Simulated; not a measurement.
# CuWO4 (P-1): single point with PBE0

Aim: the single point of CuWO4 with PBE0.

All numbers are computed with an electronic-structure code; they aren't measurements. Logs are shortened: lines on timing, memory, paths and dates and some standing lists are left out, and cuts for length are marked.

**What was measured.**

From “Optical absorption of divalent metal tungstates: Correlation between the band-gap energy and the cation ionic radius”, 2008, arxiv:0807.2115, for a bulk crystal of CuWO4 at 300 K: band gap 2.3 eV (optical).

How close the calculation comes is told below.

## (1) Starting point

The typed cell holds 12 atoms: a = 4.696 Å, b = 4.874 Å, c = 5.829 Å, α = 88.37°, β = 82.79°, γ = 87.56°.

## (2) Single point, PBE0

input reads:

```
crystal:
  lattice:
    - [4.6964, 0.0, 0.0]
    - [0.2074845662, 4.8691813598, 0.0]
    - [0.7315390857, 0.1347758051, 5.7810405412]
  atoms:
    - { symbol: W, position: [0.9834, 0.267, 0.8255] }
    - { symbol: W, position: [0.0166, 0.733, 0.1745] }
    - { symbol: Cu, position: [0.5038, 0.2362, 0.3379] }
    - { symbol: Cu, position: [0.4962, 0.7638, 0.6621] }
    - { symbol: O, position: [0.2155, 0.0512, 0.0964] }
    - { symbol: O, position: [0.7845, 0.9488, 0.9036] }
    - { symbol: O, position: [0.2707, 0.0956, 0.6141] }
    - { symbol: O, position: [0.7293, 0.9044, 0.3859] }
    - { symbol: O, position: [0.7757, 0.4324, 0.1231] }
    - { symbol: O, position: [0.2243, 0.5676, 0.8769] }
    - { symbol: O, position: [0.7519, 0.4171, 0.6444] }
    - { symbol: O, position: [0.2481, 0.5829, 0.3556] }
hamiltonian:
  xc: pbe0
  pseudopotentials: { kind: paw }
kpoints:
  mp_grid: { grid: [4, 4, 4] }
scf:
  occupations: { method: fermi_dirac, width: 0.05 }
output:
  forces: true
  stress: true
  eigenvalues: true
```

Potentials or basis: built-in PAW.

Standard output:

```text
Warning: output.stress: scf.convergence.dr2_threshold = 1e-7 eV (the SCF's general default) is looser than the 1.2e-9 eV advised for a printed stress (1e-10 eV for each atom of the cell: 12). What an SCF threshold leaves in a stress goes as its square root, and in the free energy as the threshold itself, and one threshold admits the most on a small cell: of the crystals measured, under no hybrid functional and no lock of the moments, on runs that ended without the residual-converged pass, on stresses that held no estimate of that error, the worst erred by over 100 MPa in a component at 1e-7 eV an atom and by under 5 at 1e-10. Set scf.convergence.dr2_threshold to 1.2e-9 eV or tighter. The threshold is an SCF's pass mark: one that does not reach it within its budget of iterations ends unconverged, or closes short of it on a stop that the run arms, and scf.convergence.dr2_threshold's page says what that costs each kind of run
Warning: output.stress: scf.exx.energy_threshold = 1e-6 eV is looser than the 1.2e-7 eV advised for a stress under a hybrid functional (1e-8 eV for each atom of the cell: 12). Every SCF of the exchange loop can meet its threshold on dr2 while the loop round them stops early: no threshold on dr2 bounds what that leaves in the stress. Set scf.exx.energy_threshold to 1.2e-7 eV or tighter. The threshold is the loop's pass mark: a loop that does not reach it within its budget of cycles ends unconverged, and scf.exx.energy_threshold's page has the law
GPUs: using 1 of 1 available (devices: 1).
Engine: dft, x86_64-unknown-linux-gnu
Pseudopotentials: kind: paw
Pseudopotential: W, paw, valence charge 14, recommended cutoff 420 eV (normal), W.paw
Pseudopotential: Cu, paw, valence charge 19, recommended cutoff 420 eV (normal), Cu.paw
Pseudopotential: O, paw, valence charge 6, recommended cutoff 420 eV (normal), O.paw
Functional definition: PBE0
  parameter a = 0.25
  parameter kappa = 0.804
  parameter beta = 0.06672455060314922
  exchange = (1 - a)*pbe_x(kappa = kappa, mu = beta*pi^2/3) + a*exact_x
  correlation = pbe_c(beta = beta)
device memory: the entry about to start is reckoned to put 2.0 GiB on a device that reports 72.8 GiB free (of which the cap on the GPU budget leaves the run 18.0 GiB)
GPU FFT provider: cuFFT
GPU libraries: cuBLAS 13.8.2, cuFFT 12.4.0, cuSOLVER 12.3.4
Crystal: 12 atoms, lattice volume = 132.199 Å³
[... 214 lines left out ...]
  E_paw        = -21512.413268  (= ΣΔE_a)
  E_vpaw       = -1131.326176  (= ΣTr[D̂ρ^β])
  E_aug_tail   = 0.019815  (compensation charges beyond the density's cutoff)
  E_ewald      = -10815.285895
  E_core_change = -6.553169  (= ΣΔE_core)
  E_smearing   = -0.001688  (= −TS)
  E_closure    = 0.000000  (closes the sum)
  Σ components = -38550.621532   (vs F -38550.621532, Δ=7.28e-12)
--- Forces (eV/Å), atoms counted from 1 ---
  atom   1  W     -0.12566442    -3.06693295     0.29291237
  atom   2  W      0.12566442     3.06693295    -0.29291237
  atom   3  Cu    -0.41272733     0.91377489    -0.29977105
  atom   4  Cu     0.41272733    -0.91377489     0.29977105
  atom   5  O     -0.96156410    -0.84213077    -0.08290972
  atom   6  O      0.96156410     0.84213077     0.08290972
  atom   7  O     -0.39970527     0.44193790     0.45334697
  atom   8  O      0.39970527    -0.44193790    -0.45334697
  atom   9  O      0.45897629    -0.21216555    -0.59691701
  atom  10  O     -0.45897629     0.21216555     0.59691701
  atom  11  O     -0.25761684     0.98839703    -0.24556262
  atom  12  O      0.25761684    -0.98839703     0.24556262
  max |Σ_I F_I| component: 0.00e0 eV/Å
--- Stress (GPa, compression-positive) ---
       -0.939740      -0.437420       3.417616
       -0.437421      -2.071880       0.242522
        3.417616       0.242522       0.912784
  P = ⅓ Tr σ = -0.6996 GPa (-6.996 kbar)
--- Band table (eV; the first three rows and the last of 36) ---
  k-point 0: bands = ["-108.5352", "-108.5346", "-69.9916", "-69.9804", "-64.5873", "-64.5848", "-64.5520", "-64.5501", "-63.7833", "-63.7827", "-33.0786", "-33.0207", "-32.9690", "-32.8126", "-32.8018", "-32.7485", "-12.5239", "-11.3147", "-11.0989", "-11.0386", "-10.8959", "-10.6931", "-10.1648", "-9.8687", "0.9880", "1.3147", "1.6649", "2.0274", "2.1789", "2.4854", "2.9560", "3.1782", "3.2502", "3.5824", "3.8333", "4.2041", "4.3493", "4.5494", "4.8799", "4.9556", "5.2645", "5.4964", "5.7781", "5.8402", "5.8899", "6.1141", "6.1919", "6.4757", "6.4882", "6.6199", "6.7483", "7.1796", "7.1944", "7.4691", "7.5496", "8.1275", "9.4644", "9.4656", "13.3919", "13.7235", "14.0136", "14.2463", "14.4067", "15.1317", "16.4016", "17.7646", "18.1238", "18.4089", "18.8931"]
  k-point 1: bands = ["-108.5352", "-108.5346", "-69.9916", "-69.9804", "-64.5873", "-64.5850", "-64.5521", "-64.5501", "-63.7833", "-63.7827", "-33.0773", "-33.0215", "-32.9688", "-32.8136", "-32.8017", "-32.7489", "-12.4014", "-11.4097", "-11.3008", "-10.9939", "-10.8677", "-10.6354", "-10.1481", "-9.8603", "1.2080", "1.4892", "1.7113", "1.9128", "2.1382", "2.6959", "2.8367", "3.0042", "3.1891", "3.4590", "3.8235", "4.0591", "4.3380", "4.6713", "4.9418", "5.1270", "5.3019", "5.3545", "5.6170", "5.7937", "5.8423", "6.0814", "6.1692", "6.3434", "6.4903", "6.6520", "6.8115", "6.9920", "7.2774", "7.4146", "7.6614", "8.1089", "9.2503", "10.3452", "13.3771", "13.5156", "14.0478", "14.2162", "14.6553", "14.9677", "17.0164", "17.5966", "17.8097", "18.5138", "18.9113"]
  k-point 2: bands = ["-108.5352", "-108.5346", "-69.9916", "-69.9804", "-64.5872", "-64.5850", "-64.5521", "-64.5501", "-63.7833", "-63.7827", "-33.0759", "-33.0223", "-32.9685", "-32.8145", "-32.8015", "-32.7493", "-12.2054", "-11.7013", "-11.2902", "-11.0010", "-10.8512", "-10.6024", "-10.1320", "-9.8522", "1.5736", "1.6960", "1.8000", "1.8272", "2.2942", "2.3307", "2.4668", "2.8127", "3.3330", "3.4527", "4.0012", "4.2578", "4.4896", "4.5359", "4.7075", "5.0649", "5.2554", "5.4577", "5.5278", "5.6138", "5.8209", "5.9521", "6.1631", "6.2884", "6.4090", "6.7470", "6.8408", "6.9541", "7.3875", "7.4296", "7.7047", "8.0561", "9.2307", "10.7459", "13.1382", "13.6026", "14.0494", "14.3263", "14.6757", "14.8501", "17.2680", "17.8032", "18.1587", "18.3503", "18.5525"]
  k-point 35: bands = ["-108.5351", "-108.5347", "-69.9879", "-69.9841", "-64.5870", "-64.5851", "-64.5518", "-64.5505", "-63.7837", "-63.7824", "-33.0910", "-33.0403", "-32.9367", "-32.8513", "-32.7741", "-32.7429", "-11.7073", "-11.5685", "-11.3353", "-11.1544", "-10.9100", "-10.7086", "-10.2424", "-10.0624", "1.1948", "1.4241", "1.7186", "1.8464", "2.3208", "2.4261", "2.7246", "3.0444", "3.3755", "3.7506", "4.1384", "4.3152", "4.4372", "4.5936", "4.8267", "4.9612", "5.2484", "5.3765", "5.6240", "5.7710", "5.7731", "5.8886", "6.2355", "6.3327", "6.5250", "6.6161", "6.8094", "6.9616", "7.2997", "7.3784", "7.7735", "7.8426", "9.2990", "9.8245", "13.5562", "13.5645", "13.9783", "14.2522", "14.4473", "14.7656", "16.9949", "17.0869", "18.8474", "19.2206", "20.4709"]
```

It took 1.8 min on 1 × NVIDIA H100 80GB HBM3 with 2 threads of AMD EPYC 7R13 (Zen 3), shared host; peak memory 4 GiB.

What came out:

- Free energy: -38550.6215 eV
- Pressure: -0.7 GPa
- Largest force: 3.083 eV/Å
- Band gap on the k mesh: none (metal or under the smearing width)

Forces in eV/Å, atoms in the order of the input:
```
W   -0.126 -3.067  0.293
W    0.126  3.067 -0.293
Cu  -0.413  0.914 -0.300
Cu   0.413 -0.914  0.300
O   -0.962 -0.842 -0.083
O    0.962  0.842  0.083
O   -0.400  0.442  0.453
O    0.400 -0.442 -0.453
O    0.459 -0.212 -0.597
O   -0.459  0.212  0.597
O   -0.258  0.988 -0.246
O    0.258 -0.988  0.246
```

Stress tensor (GPa, compression positive):
```
-0.94 -0.44  3.42
-0.44 -2.07  0.24
 3.42  0.24  0.91
```

Levels at points of the mesh, in eV from the Fermi level:
| k point | band 54 | band 55 | band 56 | band 57 | band 58 | band 59 | band 60 | band 61 |
| --- | --- | --- | --- | --- | --- | --- | --- | --- |
| (0.00, 0.00, 0.00) | -2.47 | -2.38 | -1.81 | -0.47 | -0.47 | 3.46 | 3.79 | 4.08 |
| (0.00, 0.00, -0.50) | -2.50 | -2.23 | -1.88 | -0.70 | 0.81 | 3.20 | 3.67 | 4.11 |
| (0.00, -0.50, 0.00) | -2.61 | -2.40 | -1.65 | -0.78 | 1.06 | 3.35 | 3.77 | 4.00 |
| (0.00, -0.50, -0.50) | -2.49 | -2.09 | -1.93 | 0.17 | 0.91 | 3.49 | 3.57 | 3.99 |
| (-0.50, 0.00, 0.00) | -2.30 | -2.07 | -2.07 | -0.94 | 1.01 | 3.53 | 3.58 | 3.81 |
| (-0.50, 0.00, -0.50) | -2.71 | -2.13 | -2.05 | -0.78 | 0.37 | 3.50 | 3.51 | 4.12 |
| (-0.50, -0.50, 0.00) | -2.40 | -2.14 | -1.96 | 0.26 | 0.34 | 3.52 | 3.56 | 3.96 |
| (-0.50, -0.50, -0.50) | -2.56 | -2.16 | -2.09 | -0.64 | -0.11 | 3.62 | 3.63 | 4.04 |

Caveat: the pressure holds a Pulay correction of +0.6 GPa for the finite cutoff; the run has no spin polarisation; the PAW data sets come from PBE, with cores solved anew for the run's functional, which leaves a small shift of forces and pressure; forces of over 1 eV/Å show positions far from the minimum, so gaps and moduli don't describe the material at rest; the thresholds are loose for stress. The run has no spin-orbit coupling, so splittings on W are missing.

## (3) How close it comes

Step 2. A measured gap of CuWO4 is 2.3 eV (optical; 300 K; “Optical absorption of divalent metal tungstates: Correlation between the band-gap energy and the cation ionic radius”, 2008, arxiv:0807.2115); the calculated 0.00 eV misses it by -2.30 eV. So large a miss can be the level of theory's own, or it may mean another phase, state or a wrong row. Spin-orbit coupling on W is left out. The value is that of PBE0 on a finite k mesh, which can miss the band edges, without temperature or zero-point motion.
